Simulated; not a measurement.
# TiNCl, relaxed

The start is TiNCl, a database entry, slightly rescaled. Where does it settle when we relax the atoms in a fixed cell, and what is it like there?

Computed, not measured: unnamed code, DFT, PBE, collinear spin, plane waves, PAW.

**1. The structure**

The structure is orthorhombic, space group Pmmn (No. 59). The conventional cell has a = 3.301 Å, b = 3.989 Å, c = 7.907 Å, α = 90.00°, β = 90.00°, γ = 90.00°. Cl (site symmetry mm2) is surrounded by 2 Ti at 2.46 Å. N (site symmetry mm2) is surrounded by 4 Ti at 2.03 Å. Ti (site symmetry mm2) has 4 N at 2.03 Å and 2 Cl at 2.46 Å as nearest neighbours.

Its coordinates follow in the input file.

The first density is read from a saved solution for the starting cell.

**2. The walk to rest**

The input, input.yaml:

```yaml
crystal:
  lattice:
    - [3.9893079, 0.0, 0.0]
    - [0.0, 3.30128655, 0.0]
    - [0.0, 0.0, 7.90667248]
  atoms:
    - { symbol: Cl, position: [0.0, 0.0, 0.33], spin: 0.0 }
    - { symbol: Cl, position: [0.5, 0.5, 0.67], spin: 0.0 }
    - { symbol: "N", position: [0.0, 0.0, 0.95], spin: 0.0 }
    - { symbol: "N", position: [0.5, 0.5, 0.05], spin: 0.0 }
    - { symbol: Ti, position: [0.0, 0.5, 0.1], spin: 1.0 }
    - { symbol: Ti, position: [0.5, 0.0, 0.9], spin: 1.0 }
kpoints:
  mp_grid: { grid: [5, 6, 3], shift: [0, 0, 0] }
magnetization:
  spin_polarized: true
scf:
  occupations: { method: gaussian, width: 0.0105 }
  lower_state_search: "off"
hamiltonian:
  pseudopotentials: { kind: paw }
  xc: pbe
basis:
  ecutwfc: 420
  fft_grid_basis: typed
relax:
  max_steps: 60
output:
  forces: true
  stress: true
  eigenvalues: true
  bader: true
  populations: true
  elf: true
  write_potential: true
  volumetric_format: npy
  dos:
    e_range: [-12, 8]
    de: 0.05
    projected: { site_lists: { Cl: [Cl], "N": ["N"], Ti: [Ti] } }
checkpoint:
  read: saved_state
```

Started as:

```sh
dft run input.yaml --threads 2 --pin off --max-ram 4096MiB --backend cpu --events-out ev --progress --plain --runs-dir out
```

Log, cut to the lines that bear on the results:

```text
Warning: output.stress: scf.convergence.dr2_threshold = 1e-7 eV (the SCF's general default) is looser than the 6e-10 eV advised for a printed stress (1e-10 eV for each atom of the cell: 6). What an SCF threshold leaves in a stress goes as its square root, and in the free energy as the [...]
Warning: checkpoint.read: basis.xc_grid differs: saved 1, current 2 (points along each axis for each point of the dense box; where the key is left out runs that use forces, runs that use the stress, dielectric runs by a finite field, finite-displacement phonons, runs of [...]
Warning: RAYON_NUM_THREADS=2 ignored (pool sized by the plan → 2); use --threads N
[...]
Pseudopotentials: kind: paw
Pseudopotential: Cl, paw, valence charge 7, recommended cutoff 420 eV (normal), Cl.paw
Pseudopotential: N, paw, valence charge 5, recommended cutoff 420 eV (normal), N.paw
Pseudopotential: Ti, paw, valence charge 12, recommended cutoff 420 eV (normal), Ti.paw
Functional definition: PBE
[...]
Crystal: 6 atoms, lattice volume = 104.130 Å³
Basis set: ecut = 420 eV, 2045 PW (Γ), exchange–correlation on 54×48×108 points (8 copies of the dense FFT grid, shifted against one another)
Bands: 31, of which v1, the nominal top of the filled ones, is band 24 counted from 1 (23 counted from 0)
Symmetry: 8 space group operations
Space group: Pmmn (ITA 59), of the structure as read, at distance tolerance 4.7e-5 Å
Magnetic group: BNS 59.405 (UNI 503), of the structure as read, at distance tolerance 4.7e-5 Å
k-points: 24 of 90
[...]
Starting moments: Σ|m| = 2 μB on 2 of 6 sites; this step starts from the density that it was given
[...]
SCF iter   1: F=—  HF=-7935.539640 eV  |F-HF|=—  |Δ(HF+E_count)|=         —  Δρ=2.19e-3 (↑2.19e-3 ↓1.45e-3)  dr2=9.32e-4  dr2_m=7.27e-4  M=0.000 μB ∫|m|=0.006 μB  β_m=0.30  ethr=1.87e-6  ⟨swp⟩=3.0  Hψ=10069  notcnv=0
[...]
spin=Collinear: Resta preconditioning applied to the charge; magnetization (m = ρ↑ − ρ↓) channel mixes plain (no charge-response kernel on spin).
[...]
spin-set hold released at iteration 11 (site moments contracting): the magnetisation degrees of freedom join the quasi-Newton model from the next iteration; the mixer history was flushed
[...]
WARN: the starting moments were not kept: the SCF closed with an absolute magnetisation of 9.7e-6 μB, where they sum to 2 μB in size (2 sites). That is at most 0.1 of that sum. Measured as dr2_m measures the in/out step, that magnetisation stands 1.5e-11 eV from none, at or under the [...]
relax step   1: F+E_penalty+E_count = -7935.58601875 eV  Δ(F+E_penalty+E_count) = +0.000e0 eV  max|allowed force component| = 7.669e-1 eV/Å  Δτ_max = 0.0000 Å  (13 SCF iters, accepted)
[...]
spin=Collinear: Resta preconditioning applied to the charge; magnetization (m = ρ↑ − ρ↓) channel mixes plain (no charge-response kernel on spin).
[...]
SCF iter   7: F=-7935.616446 eV  HF=-7935.616446 eV  |F-HF|=4.34e-8  |Δ(HF+E_count)|=   1.25e-6  Δρ=4.63e-6 (↑4.63e-6 ↓4.04e-6)  dr2=9.03e-8  dr2_m=1.11e-9  M=0.000 μB ∫|m|=0.000 μB  ethr=4.45e-9  ⟨swp⟩=8.0  Hψ=10256  notcnv=0
```

**3. The output, continued**

The log, continued, cut to the lines that bear on the results:

```text
[...]
relax step   2: F+E_penalty+E_count = -7935.61644581 eV  Δ(F+E_penalty+E_count) = -3.043e-2 eV  max|allowed force component| = 1.843e-1 eV/Å  Δτ_max = 0.0372 Å  (7 SCF iters, dr2 threshold 3.68e-5 eV, accepted)
[...]
relax step   4: F+E_penalty+E_count = -7935.62072547 eV  Δ(F+E_penalty+E_count) = -8.020e-4 eV  max|allowed force component| = 1.590e-2 eV/Å  Δτ_max = 0.0083 Å  (6 SCF iters, dr2 threshold 4.45e-7 eV, accepted)
[...]
relax step   5: F+E_penalty+E_count = -7935.62076000 eV  Δ(F+E_penalty+E_count) = -3.452e-5 eV  max|allowed force component| = 1.339e-3 eV/Å  Δτ_max = 0.0016 Å  (7 SCF iters, accepted)
SCF converged after 7 iterations
Magnetization: 0.0000 μB (24.0000 up, 24.0000 down)
Absolute magnetization: 0.0000 μB (∫|ρ↑−ρ↓|, with the PAW one-centre terms)
Spin contamination: 0.0000 ħ² per cell (⟨S²⟩ above its minimum at these occupations)
[...]
    - { symbol: N, position: [5.028884898564413e-37, 0.0, 0.9518915207904239] }
    - { symbol: N, position: [0.5000000000000001, 0.5, 0.048108479209575915] }
    - { symbol: Ti, position: [-2.514442449282206e-37, 0.5, 0.09495322240587195] }
    - { symbol: Ti, position: [0.5000000000000001, 0.0, 0.9050467775941279] }
--- Löwdin populations: 6 sites ---
  site symbol       q [e]    m [muB]
     0     Cl      7.2859     0.0000
     1     Cl      7.2859     0.0000
     2      N      5.7157     0.0000
     3      N      5.7157     0.0000
     4     Ti     10.9113    -0.0000
     5     Ti     10.9113    -0.0000
  spilling = 0.003631 (of n_electrons = 48.000000)
--- Bader charges: 6 sites ---
  site symbol  charge [e]  shift [e]    m [muB]
     0     Cl     -0.5867     0.0002     0.0000
     1     Cl     -0.5867     0.0002     0.0000
     2      N     -1.4137     0.0018     0.0000
     3      N     -1.4138     0.0018     0.0000
     4     Ti      2.0005     0.0017     0.0000
     5     Ti      2.0005     0.0017     0.0000
  estimated error of the sums over rays = 5.3e-4 e
```

Run time: 1.8 min. Hardware: 2 threads of an Arm CPU, shared host; peak memory 0.46 GiB.

The steps of the relaxation:

```
step  energy from step 1 (eV/cell)  largest force component (eV/Å)
   1                        0.0000                          0.7669
   2                       -0.0304                          0.1843
   3                       -0.0339                          0.0844
   4                       -0.0347                          0.0159
   5                       -0.0347                          0.0013
```

Step 1 is the start.

The largest move, 0.04 Å, is shared by several atoms, Ti5 among them.

**4. States by energy**

Counts of states in windows (eV from the Fermi level; tetrahedra), total and projected:

```
from    to  total  Cl p   N p  Ti d
-4.5  -4.0   4.58  1.67  1.63  1.09
-4.0  -3.5   3.02  1.23  0.92  0.76
-3.5  -3.0   2.49  1.39  0.51  0.52
-3.0  -2.5   2.51  1.64  0.45  0.35
-2.5  -2.0   3.54  2.33  0.78  0.36
-2.0  -1.5   3.17  1.50  1.21  0.38
-1.5  -1.0   1.09  0.20  0.72  0.14
-1.0  -0.5   0.08  0.01  0.06  0.01
-0.5   0.0   0.01  0.00  0.01  0.00
 0.0   0.5   0.02  0.00  0.00  0.01
 0.5   1.0   0.22  0.01  0.02  0.19
 1.0   1.5   2.19  0.11  0.16  1.86
 1.5   2.0   4.37  0.24  0.30  3.74
 2.0   2.5   3.13  0.14  0.33  2.58
 2.5   3.0   2.01  0.07  0.42  1.41
```

On the mesh the valence top lies at -0.27 eV and the conduction bottom at 0.27 eV on this scale. The bands computed are complete only to about 3.3 eV above the Fermi level.

**5. Charges**

Gathered by element (positive charge: electrons given up): Löwdin charges also hold the electrons that the projection spills.

```
element  atoms  Bader charge (e)  Bader volume (Å³)  Löwdin charge (e)
     Cl      2             -0.59               30.3              -0.29
      N      2             -1.41               13.7              -0.72
     Ti      2             +2.00                8.1              +1.09
```

Löwdin charges rest on a small set of atomic orbitals that misses 0.4 % of the electrons, so they need not add up to the cell's charge and can differ from Bader's even in sign.

**6. Fields in real space**

Maps in the plane spanned by b and c at height 0.000 along a (axes of the input's cell), one cell: b runs left to right (10 points from zero), c bottom to top (24 points), 90° apart. These are the smooth PAW fields, not the true ones near the nuclei.

Valence density. Ten steps from '0' (0.00 e/Å³) to '9' (10.00 e/Å³), finer at the low end (step k begins (100^(k/10) - 1)/99 of the way up):
```
7753222357
7753111357
5532101235
3321000123
1110000011
0000000000
0000000000
0000000000
0000000000
0000000000
0000000000
1110000011
3321000123
5542101245
6653111356
0564212465
5654212456
6653222356
4433333334
2224787422
2236999632
3337999733
5445898544
7654555456
```

ELF. Ten even steps from '0' (0.00) to '9' (0.90):
```
0595101595
4797202797
9986101689
8862000268
5410000014
1000000000
0000000000
0000000000
0000000000
0000000000
1100000001
7630000036
9984000489
9997101799
8998303899
2698404896
4799414997
8997202799
8862121268
4313777313
1106616601
5416404614
8844767448
6882353288
```

Atoms within 0.2 Å of the plane, in fractions of b and c: Cl at (0.00, 0.33), N at (0.00, 0.95), Ti at (0.50, 0.09).

Scans along the contacts give these minima of the density:

```
contact  length (Å)  minimum at (fraction)  density (e/Å³)   ELF
Cl1–Ti5       2.467                   0.55           0.373  0.19
```

```
fraction  Cl1–Ti5
     0.2     1.82
     0.3     1.38
     0.4    0.711
     0.5    0.405
     0.6    0.445
     0.7     1.66
     0.8     5.62
```

(Smooth valence density in e/Å³ at fractions of each contact.)

**7. Results**

| quantity | value |
| --- | --- |
| moves | 4 |
| energy gained | 5.8 meV/atom |
| largest move | 0.04 Å (Ti) |
| space group (0.01 Å), before / after | Pmmn / Pmmn |
| pressure left in the fixed cell | -0.5 GPa |
| gap (mesh) | 0.55 eV, direct |
| Bader charges | Cl -0.59, N -1.41, Ti +2.00 e |
| moments | none |

**Reading.** In the fixed cell the largest move of an atom is 0.04 Å; the energy fell by 5.8 meV per atom. With 8 symmetry operations imposed, the end may be a saddle point towards distortions that break them. It is gapped: 0.55 eV, direct at the points sampled; within 0.7 eV of the edges the states project mainly on N p (79 %) below and Ti d (86 %) above. Gaps from semilocal functionals tend to lie below the measured ones. The state carries no moments. By Bader's partition Ti gives up most (+2.00 e) and N takes most (-1.41 e).

Limits of this run: the SCF threshold is loose for a stress.
